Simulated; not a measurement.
# CoPtO2 (R-3m): a series of runs

The runs below take CoPtO2 through single point, with PBE.

All numbers are computed with an electronic-structure code; they aren't measurements. Logs are shortened: lines on timing, memory, paths and dates and some standing lists are left out, and cuts for length are marked.

## (1) Starting point

The structure is trigonal, space group R-3m (No. 166). The conventional cell has a = 2.825 Å, b = 2.825 Å, c = 17.818 Å, α = 90.00°, β = 90.00°, γ = 120.00°. Pt (site symmetry -3m) has 2 O at 2.00 Å as nearest neighbours. Around Co (site symmetry -3m) lie 6 O at 1.90 Å. O (site symmetry 3m) has 3 Co at 1.90 Å and 1 Pt at 2.00 Å as nearest neighbours.

The cell is a database's computed one.

## (2) Single point, PBE

Contents of input.yaml:

```yaml
crystal:
  lattice:
    - [1.4122699173, 0.8153744169, 5.9393891094]
    - [-1.4122699173, 0.8153744169, 5.9393891094]
    - [0.0, -1.6307488338, 5.9393891094]
  atoms:
    - { symbol: Pt, position: [0.0, 0.0, 0.0] }
    - { symbol: Co, position: [0.5, 0.5, 0.5] }
    - { symbol: O, position: [0.11224403, 0.11224403, 0.11224403] }
    - { symbol: O, position: [0.88775597, 0.88775597, 0.88775597] }
hamiltonian:
  xc: pbe
  pseudopotentials: { kind: paw }
kpoints:
  mp_grid: { grid: [11, 11, 11] }
scf:
  occupations: { method: fermi_dirac, width: 0.05 }
output:
  forces: true
  stress: true
  eigenvalues: true
  write_density: true
  write_potential: true
  elf: true
  volumetric_format: npy
```

Potentials or basis: built-in PAW.

Started as:

```console
$ dft run input.yaml --threads 2 --pin off --max-ram 5632MiB --backend cpu --events-out ev --progress --plain --runs-dir out
```

What it wrote:

```text
Warning: RAYON_NUM_THREADS=2 ignored (pool sized by the plan → 2); use --threads N
basis.fft_grid_basis auto: the FFT boxes are laid along the combinations [[1, -1, 0], [0, 1, 0], [0, -1, 1]] of the cell's own vectors, 2.825, 6.159 and 2.825 Å long. The dense box has 20×45×20 points. Along the cell's own vectors, as sized, it would have 45×45×45, 5.06 times as many. Of the 12 symmetry operations that the crystal satisfies within crystal.symmetry.tolerance (time reversal apart; of a slab, those that keep its plane) the dense box along the cell's own vectors carries 12, and the one as laid loses 8 of those. basis.fft_grid_basis: typed keeps the cell's own vectors: state it where this run's energies or levels are differenced outside the engine with another run's, or held beside a run that keeps those vectors. Those combinations have planes normal to reciprocal vector 3, as the cell's own vectors have. Each planar average written beside output.write_density, output.write_potential has a row for each plane of the box: 20. The volumetric files lie along those combinations, not along the cell's own vectors: a cube or XSF file states them, and fields.json those of NumPy files.
Engine: dft, aarch64-unknown-linux-gnu
Pseudopotentials: kind: paw
Pseudopotential: Pt, paw, valence charge 18, recommended cutoff 420 eV (normal), Pt.paw
Pseudopotential: Co, paw, valence charge 17, recommended cutoff 420 eV (normal), Co.paw
Pseudopotential: O, paw, valence charge 6, recommended cutoff 420 eV (normal), O.paw
Functional definition: PBE
  parameter kappa = 0.804
  parameter beta = 0.06672455060314922
  exchange = pbe_x(kappa = kappa, mu = beta*pi^2/3)
  correlation = pbe_c(beta = beta)
Crystal: 4 atoms, lattice volume = 41.036 Å³
Basis set: ecut = 420 eV, 805 PW (Γ), FFT grids on a1−a2, a2, −a2+a3, exchange–correlation on 40×90×40 points (8 copies of the dense FFT grid, shifted against one another)
Bands: 29, of which v1, the nominal top of the filled ones, is band 24 counted from 1 (23 counted from 0)
Symmetry: 12 space group operations
Space group: R-3m (ITA 166), of the structure as read, at distance tolerance 3.4e-5 Å
k-points: 146 of 1331
Non-local potential: Pt, projectors of the file, l = 0: 3, l = 1: 2, l = 2: 2, l = 3: 1
Non-local potential: Co, projectors of the file, l = 0: 3, l = 1: 2, l = 2: 3, l = 3: 1
Non-local potential: O, projectors of the file, l = 0: 2, l = 1: 2, l = 2: 1
PAW form: soft (Blöchl's): semilocal exchange-correlation on the pseudo side does not see the compensation charge
PAW one-centre angular grid: Pt, 590 points (default); XC on 64 Gauss nodes
PAW one-centre angular grid: Co, 590 points (default); XC on 64 Gauss nodes
PAW one-centre angular grid: O, 110 points (default); XC on 64 Gauss nodes
Initial density: superposition of atomic densities (neutral atoms: chi_scale 0, normalization atom), corrected by the library's trained network
Initial wavefunctions: pseudopotential atomic-orbital guess
Functional: x = pbe(κ = 0.804, μ = 0.2195149727645171), c = pbe(β = 0.06672455060314922)
SCF iter   1: F=—  HF=-18782.446858 eV  |F-HF|=—  |Δ(HF+E_count)|=         —  Δρ=6.24e-3  dr2=6.32e-3  ethr=1.77e-3  ⟨swp⟩=6.3  Hψ=16938  notcnv=0
preconditioner: auto → none  [insulator: Δε(μ)=0.234 eV  Ē_g=10.782 eV  σ=0.050 eV  W_gap=0.82  n_scr=16 (ndim 8)  ℏωp=32.3 eV  f_vac=0.005  D(μ)=0.27/eV (n_scr^D=2)  ε∞_Penn≈10.0]
SCF iter   2: F=—  HF=-18782.445987 eV  |F-HF|=—  |Δ(HF+E_count)|=   8.71e-4  Δρ=2.31e-3  dr2=8.72e-4  ethr=1.35e-5  ⟨swp⟩=2.1  Hψ=7976  notcnv=0
SCF iter   3: F=—  HF=-18782.445948 eV  |F-HF|=—  |Δ(HF+E_count)|=   3.87e-5  Δρ=3.44e-4  dr2=2.90e-5  ethr=1.85e-6  ⟨swp⟩=2.8  Hψ=7766  notcnv=0
SCF iter   4: F=—  HF=-18782.445890 eV  |F-HF|=—  |Δ(HF+E_count)|=   5.77e-5  Δρ=9.92e-5  dr2=1.87e-6  ethr=6.18e-8  ⟨swp⟩=2.0  Hψ=6174  notcnv=0
SCF iter   5: F=—  HF=-18782.445892 eV  |F-HF|=—  |Δ(HF+E_count)|=   1.33e-6  Δρ=1.94e-5  dr2=1.39e-7  ethr=3.98e-9  ⟨swp⟩=2.0  Hψ=6274  notcnv=0
SCF iter   6: F=-18782.445892 eV  HF=-18782.445892 eV  |F-HF|=1.40e-9  |Δ(HF+E_count)|=   1.94e-8  Δρ=3.34e-6  dr2=2.33e-9  ethr=2.13e-10  ⟨swp⟩=8.8  Hψ=25354  notcnv=0
SCF 1 converged in 6 iterations: F = -18782.445892 eV  dr2 = 2.33e-9
SCF converged after 6 iterations
Free energy (F): -18782.445892 eV
Harris-Foulkes:  -18782.445892 eV  (|F-HF|=1.40e-9)
Internal energy: -18782.442387 eV  (E = F + TS)
E sigma→0 (E₀):  -18782.444139 eV
Entropy (-TS):   -0.003505 eV (-0.876 meV/atom)
Fermi energy:    16.644389 eV
--- Per-component energies (eV) ---
  E_band       = -473.374501
  E_kinetic    = 1438.797020
  E_local      = -5687.258944  (includes V_loc(G=0)·N_el)
  E_nonlocal   = 752.091363
  E_hartree    = 2280.531318
  E_xc         = -566.575931
  E_vxc        = -694.176945  (∫ρ·V_xc dr)
  E_paw        = -11283.281001  (= ΣΔE_a)
  E_vpaw       = -843.895476  (= ΣTr[D̂ρ^β])
  E_aug_tail   = 0.005001  (compensation charges beyond the density's cutoff)
  E_ewald      = -5716.751213
  E_smearing   = -0.003505  (= −TS)
  E_closure    = -0.000000  (closes the sum)
  Σ components = -18782.445892   (vs F -18782.445892, Δ=0.00e0)
--- Forces (eV/Å), atoms counted from 1 ---
  atom   1  Pt     0.00000000    -0.00000000     0.00000000
  atom   2  Co     0.00000000     0.00000000    -0.00000000
  atom   3  O     -0.00000000    -0.00000000    -0.09617985
  atom   4  O     -0.00000000     0.00000000     0.09617985
  max |Σ_I F_I| component: 1.85e-17 eV/Å
--- Stress (GPa, compression-positive) ---
        6.340344       0.000000       0.000000
        0.000000       6.340344       0.000000
       -0.000000       0.000000       5.120229
  P = ⅓ Tr σ = 5.9336 GPa (59.336 kbar)
--- Band table (eV; the first three rows and the last of 146) ---
  k-point 0: bands = ["-82.0820", "-79.1306", "-42.4146", "-42.4146", "-42.3867", "-36.7110", "-35.9589", "-35.9589", "-5.0894", "-3.1541", "6.8731", "9.5407", "10.0099", "10.0099", "11.9683", "13.2232", "13.2232", "13.4356", "13.4356", "14.6411", "14.6411", "14.9877", "14.9877", "15.0527", "18.4578", "18.4578", "19.3505", "22.0889", "25.5453"]
  k-point 1: bands = ["-82.0807", "-79.1301", "-42.4208", "-42.4160", "-42.3858", "-36.7083", "-35.9821", "-35.9647", "-4.9924", "-3.1463", "6.9966", "9.7311", "9.7784", "10.0558", "12.1964", "12.7137", "12.9438", "13.3316", "13.6562", "14.5481", "14.6927", "14.9366", "15.1082", "15.1417", "18.2695", "18.3811", "19.4854", "22.5864", "25.7753"]
  k-point 2: bands = ["-82.0773", "-79.1284", "-42.4374", "-42.4200", "-42.3831", "-36.7009", "-36.0440", "-35.9801", "-4.7204", "-3.1288", "7.3259", "9.2407", "10.1798", "10.3020", "11.7458", "12.4366", "12.4539", "13.1501", "14.1134", "14.2266", "14.6957", "14.9493", "15.2932", "15.4894", "17.8884", "18.1950", "19.7513", "23.7604", "26.4074"]
  k-point 145: bands = ["-82.0807", "-79.1300", "-42.4208", "-42.4160", "-42.3857", "-36.7084", "-35.9821", "-35.9647", "-4.7508", "-3.5211", "8.5895", "9.0656", "9.9634", "10.1979", "10.5970", "12.0500", "12.3836", "13.3096", "13.6448", "14.7059", "14.7819", "15.5282", "15.8602", "15.8603", "17.8225", "17.9847", "20.6056", "21.6025", "25.7031"]
```

Wall time 5.6 s (2 threads of Arm Neoverse V2, shared host); peak memory 0.43 GiB.

Results:

* Free energy: -18782.4459 eV
* Pressure: 5.9 GPa
* Largest force: 0.096 eV/Å
* Band gap on the k mesh: none (metal or under the smearing width)

Forces in eV/Å, atoms in the order of the input:
```
Pt   0.000  0.000  0.000
Co   0.000  0.000  0.000
O    0.000  0.000 -0.096
O    0.000  0.000  0.096
```

Stress tensor (GPa, compression positive):
```
6.34 0.00 0.00
0.00 6.34 0.00
0.00 0.00 5.12
```

Caveat: the pressure holds a Pulay correction of +0.7 GPa for the finite cutoff; an odd number of electrons without spin polarisation forces a metal; a magnetic or distorted state may lie lower; the run has no spin polarisation; semilocal functionals often make such compounds metallic where correlation or magnetic order opens a gap, which also shifts bond lengths. The run has no spin-orbit coupling, so splittings on Pt are missing.

## (3) Single point, PBE, collinear spin, ferromagnetic start

Changes to input.yaml since step 2:

```diff
@@ -7,3 +7,3 @@
     - { symbol: Pt, position: [0.0, 0.0, 0.0] }
-    - { symbol: Co, position: [0.5, 0.5, 0.5] }
+    - { symbol: Co, position: [0.5, 0.5, 0.5], spin: 2.0 }
     - { symbol: O, position: [0.11224403, 0.11224403, 0.11224403] }
@@ -13,2 +13,4 @@
   pseudopotentials: { kind: paw }
+magnetization:
+  spin_polarized: true
 kpoints:
@@ -21,5 +23 @@
   eigenvalues: true
-  write_density: true
-  write_potential: true
-  elf: true
-  volumetric_format: npy
```

Potentials or basis: built-in PAW.

Started as:

```console
$ dft run input.yaml --threads 2 --pin off --max-ram 5632MiB --backend cpu --events-out ev --progress --plain --runs-dir out
```

Wall time 15 s (2 threads of Arm Neoverse V2, shared host); peak memory 0.53 GiB.

It converged, with:

```
Free energy            : -18782.4459 eV
Pressure               : 5.9 GPa
Largest force          : 0.096 eV/Å
Band gap on the k mesh : none (metal or under the smearing width)
Net moment             : 0.00 μB per cell
Absolute moment        : 0.00 μB per cell
```

Forces on the atoms (eV/Å):
```
Pt   0.000  0.000  0.000
Co   0.000  0.000  0.000
O    0.000  0.000 -0.096
O    0.000  0.000  0.096
```

Stress tensor (GPa, compression positive):
```
6.34 0.00 0.00
0.00 6.34 0.00
0.00 0.00 5.12
```

Levels at points of the mesh, in eV from the Fermi level:
Spin up:
```csv
k point,band 21,band 22,band 23,band 24,band 25,band 26,band 27,band 28
"(0.00, 0.00, 0.00)",-2.00,-1.66,-1.66,-1.59,1.81,1.81,2.71,5.44
```
Spin down:
| k point | band 22 | band 23 | band 24 | band 25 | band 26 | band 27 |
| --- | --- | --- | --- | --- | --- | --- |
| (0.00, 0.00, 0.00) | -1.66 | -1.66 | -1.59 | 1.81 | 1.81 | 2.71 |

Caveat: the starting moments collapsed, and a magnetic state may lie lower; the pressure holds a Pulay correction of +0.7 GPa for the finite cutoff; semilocal functionals often make such compounds metallic where correlation or magnetic order opens a gap, which also shifts bond lengths; the starting moments weren't kept. Spin-orbit coupling is left out, which matters for the levels of Pt.
